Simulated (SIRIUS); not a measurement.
A run of SIRIUS 7.12.0 is set up as follows.

File sirius.json:

```json
{
  "control": {
    "processing_unit": "cpu",
    "std_evp_solver_name": "lapack",
    "gen_evp_solver_name": "lapack",
    "verbosity": 2,
    "print_forces": true,
    "ortho_rf": true,
    "use_second_variation": true,
    "rmt_max": 3.0,
    "num_bands_to_print": 24,
    "save_wf": true
  },
  "parameters": {
    "electronic_structure_method": "full_potential_lapwlo",
    "xc_functionals": ["XC_GGA_X_PBE_SOL", "XC_GGA_C_PBE_SOL"],
    "core_relativity": "dirac",
    "valence_relativity": "iora",
    "num_fv_states": 27,
    "smearing": "fermi_dirac",
    "smearing_width": 0.0018374661,
    "pw_cutoff": 26,
    "gk_cutoff": 4.97,
    "lmax_apw": 12,
    "lmax_rho": 8,
    "lmax_pot": 8,
    "num_mag_dims": 0,
    "auto_rmt": 0,
    "ngridk": [7, 7, 7],
    "shiftk": [0, 0, 0],
    "num_dft_iter": 80,
    "energy_tol": 1e-07,
    "density_tol": 1e-05,
    "use_symmetry": true
  },
  "settings": {"tol_ne": 1e-10},
  "iterative_solver": {"type": "exact"},
  "mixer": {"type": "anderson", "beta": 0.5, "max_history": 8},
  "unit_cell": {
    "lattice_vectors": [[7.5824315888, 0.0, 0.0], [0.0, 7.5824315888, 0.0], [0.0, 0.0, 7.5824315888]],
    "atom_types": ["F", "Sc"],
    "atom_files": {"F": "F.json", "Sc": "Sc.json"},
    "atoms": {"F": [[0.0, 0.0, 0.5], [0.0, 0.5, 0.0], [0.5, 0.0, 0.0]], "Sc": [[0.0, 0.0, 0.0]]}
  }
}
```

File F.json:

```json
{
  "name": "fluorine",
  "symbol": "F",
  "number": 9,
  "mass": 18.9984032,
  "rmin": 1e-06,
  "rmt": 1.49,
  "nrmt": 800,
  "rinf": 10.39,
  "core": "1s",
  "valence": [
    {"basis": [{"enu": -0.28, "dme": 0, "n": 0, "auto": 0}, {"enu": -0.28, "dme": 1, "n": 0, "auto": 0}]},
    {"l": 0, "n": 1, "basis": [{"enu": -0.4667, "dme": 0, "n": 0, "auto": 0}]},
    {"l": 1, "n": 2, "basis": [{"enu": -0.18, "dme": 0, "n": 0, "auto": 0}]},
    {"l": 2, "n": 3, "basis": [{"enu": -0.18, "dme": 0, "n": 0, "auto": 0}]},
    {"l": 3, "n": 4, "basis": [{"enu": -0.18, "dme": 0, "n": 0, "auto": 0}]}
  ],
  "lo": [
    {
      "l": 0,
      "basis": [{"enu": -0.4667, "dme": 0, "n": 0, "auto": 0}, {"enu": -0.4667, "dme": 1, "n": 0, "auto": 0}]
    },
    {
      "l": 0,
      "basis": [{"enu": -0.4667, "dme": 1, "n": 0, "auto": 0}, {"enu": -0.4667, "dme": 2, "n": 0, "auto": 0}]
    },
    {
      "l": 0,
      "basis": [{"enu": -0.4667, "dme": 0, "n": 0, "auto": 0}, {"enu": 4.9384, "dme": 0, "n": 0, "auto": 0}]
    },
    {"l": 1, "basis": [{"enu": -0.18, "dme": 0, "n": 0, "auto": 0}, {"enu": -0.18, "dme": 1, "n": 0, "auto": 0}]},
    {"l": 1, "basis": [{"enu": -0.18, "dme": 1, "n": 0, "auto": 0}, {"enu": -0.18, "dme": 2, "n": 0, "auto": 0}]},
    {
      "l": 1,
      "basis": [{"enu": -0.18, "dme": 0, "n": 0, "auto": 0}, {"enu": 6.0359, "dme": 0, "n": 0, "auto": 0}]
    },
    {"l": 2, "basis": [{"enu": -0.18, "dme": 0, "n": 0, "auto": 0}, {"enu": -0.18, "dme": 1, "n": 0, "auto": 0}]},
    {"l": 2, "basis": [{"enu": -0.18, "dme": 1, "n": 0, "auto": 0}, {"enu": -0.18, "dme": 2, "n": 0, "auto": 0}]},
    {
      "l": 2,
      "basis": [{"enu": -0.18, "dme": 0, "n": 0, "auto": 0}, {"enu": 6.8467, "dme": 0, "n": 0, "auto": 0}]
    },
    {"l": 3, "basis": [{"enu": -0.18, "dme": 0, "n": 0, "auto": 0}, {"enu": -0.18, "dme": 1, "n": 0, "auto": 0}]}
  ],
  "free_atom": [... radial grid and density of the free atom, the start of the SCF ...]
}
```

File Sc.json:

```json
{
  "name": "scandium",
  "symbol": "Sc",
  "number": 21,
  "mass": 44.955912,
  "rmin": 1e-06,
  "rmt": 2.16,
  "nrmt": 800,
  "rinf": 18.32,
  "core": "1s2s2p",
  "valence": [
    {"basis": [{"enu": -0.28, "dme": 0, "n": 0, "auto": 0}, {"enu": -0.28, "dme": 1, "n": 0, "auto": 0}]},
    {"l": 0, "n": 1, "basis": [{"enu": -0.18, "dme": 0, "n": 0, "auto": 0}]},
    {"l": 1, "n": 2, "basis": [{"enu": -0.18, "dme": 0, "n": 0, "auto": 0}]},
    {"l": 2, "n": 3, "basis": [{"enu": -0.18, "dme": 0, "n": 0, "auto": 0}]},
    {"l": 3, "n": 4, "basis": [{"enu": -0.18, "dme": 0, "n": 0, "auto": 0}]}
  ],
  "lo": [
    {"l": 0, "basis": [{"enu": -0.18, "dme": 0, "n": 0, "auto": 0}, {"enu": -0.18, "dme": 1, "n": 0, "auto": 0}]},
    {
      "l": 0,
      "basis": [{"enu": -2.0617, "dme": 0, "n": 3, "auto": 1}, {"enu": -2.0617, "dme": 1, "n": 3, "auto": 1}]
    },
    {
      "l": 0,
      "basis": [{"enu": -2.0617, "dme": 1, "n": 3, "auto": 1}, {"enu": -0.18, "dme": 0, "n": 0, "auto": 0}]
    },
    {
      "l": 0,
      "basis": [{"enu": -0.18, "dme": 0, "n": 0, "auto": 0}, {"enu": 3.2494, "dme": 0, "n": 0, "auto": 0}]
    },
    {"l": 1, "basis": [{"enu": -0.18, "dme": 0, "n": 0, "auto": 0}, {"enu": -0.18, "dme": 1, "n": 0, "auto": 0}]},
    {
      "l": 1,
      "basis": [{"enu": -1.2869, "dme": 0, "n": 3, "auto": 1}, {"enu": -1.2869, "dme": 1, "n": 3, "auto": 1}]
    },
    {
      "l": 1,
      "basis": [{"enu": -1.2869, "dme": 1, "n": 3, "auto": 1}, {"enu": -0.18, "dme": 0, "n": 0, "auto": 0}]
    },
    {
      "l": 1,
      "basis": [{"enu": -0.18, "dme": 0, "n": 0, "auto": 0}, {"enu": 3.7638, "dme": 0, "n": 0, "auto": 0}]
    },
    {"l": 2, "basis": [{"enu": -0.18, "dme": 0, "n": 0, "auto": 0}, {"enu": -0.18, "dme": 1, "n": 0, "auto": 0}]},
    {"l": 2, "basis": [{"enu": -0.18, "dme": 1, "n": 0, "auto": 0}, {"enu": -0.18, "dme": 2, "n": 0, "auto": 0}]},
    {
      "l": 2,
      "basis": [{"enu": -0.18, "dme": 0, "n": 0, "auto": 0}, {"enu": 3.1636, "dme": 0, "n": 0, "auto": 0}]
    },
    {"l": 3, "basis": [{"enu": -0.18, "dme": 0, "n": 0, "auto": 0}, {"enu": -0.18, "dme": 1, "n": 0, "auto": 0}]},
    {
      "l": 3,
      "basis": [{"enu": -0.18, "dme": 0, "n": 0, "auto": 0}, {"enu": 3.5494, "dme": 0, "n": 0, "auto": 0}]
    }
  ],
  "free_atom": [... radial grid and density of the free atom, the start of the SCF ...]
}
```

The input sirius_start.json:

```json
{
  "control": {
    "processing_unit": "cpu",
    "std_evp_solver_name": "lapack",
    "gen_evp_solver_name": "lapack",
    "verbosity": 1,
    "print_forces": false,
    "ortho_rf": true,
    "use_second_variation": true,
    "rmt_max": 3.0,
    "num_bands_to_print": 24,
    "save_wf": false
  },
  "parameters": {
    "electronic_structure_method": "full_potential_lapwlo",
    "xc_functionals": ["XC_LDA_X", "XC_LDA_C_PW"],
    "core_relativity": "dirac",
    "valence_relativity": "iora",
    "num_fv_states": 27,
    "smearing": "fermi_dirac",
    "smearing_width": 0.0055123983,
    "pw_cutoff": 26,
    "gk_cutoff": 3.97,
    "lmax_apw": 12,
    "lmax_rho": 8,
    "lmax_pot": 8,
    "num_mag_dims": 0,
    "auto_rmt": 0,
    "ngridk": [3, 3, 3],
    "shiftk": [0, 0, 0],
    "num_dft_iter": 30,
    "energy_tol": 0.01,
    "density_tol": 0.05,
    "use_symmetry": true
  },
  "settings": {"tol_ne": 1e-10},
  "iterative_solver": {"type": "exact"},
  "mixer": {"type": "anderson", "beta": 0.5, "max_history": 8},
  "unit_cell": {
    "lattice_vectors": [[7.5824315888, 0.0, 0.0], [0.0, 7.5824315888, 0.0], [0.0, 0.0, 7.5824315888]],
    "atom_types": ["F", "Sc"],
    "atom_files": {"F": "F.json", "Sc": "Sc.json"},
    "atoms": {"F": [[0.0, 0.0, 0.5], [0.0, 0.5, 0.0], [0.5, 0.0, 0.0]], "Sc": [[0.0, 0.0, 0.0]]}
  }
}
```

Potentials or basis: all-electron FP-LAPW, apw+lo standard.

Command:

```sh
$ OMP_NUM_THREADS=2 sirius.scf --input=sirius_start.json --output=start.json
$ OMP_NUM_THREADS=2 sirius.scf --input=sirius.json --output=output.json --task=1
```

**Question.** What does it give for the band gap on the k mesh?

**Answer.** 6.33 eV, indirect (least direct gap 6.83 eV).

Caveat: an odd mesh through Γ misses points on the zone boundary, where band edges often lie.

Run time: the PBEsol single point behind this (4 atoms in its input) took 3.9 min (wall time) on 2 threads of Arm Neoverse V1. The host was shared with other jobs, which can slow a run.
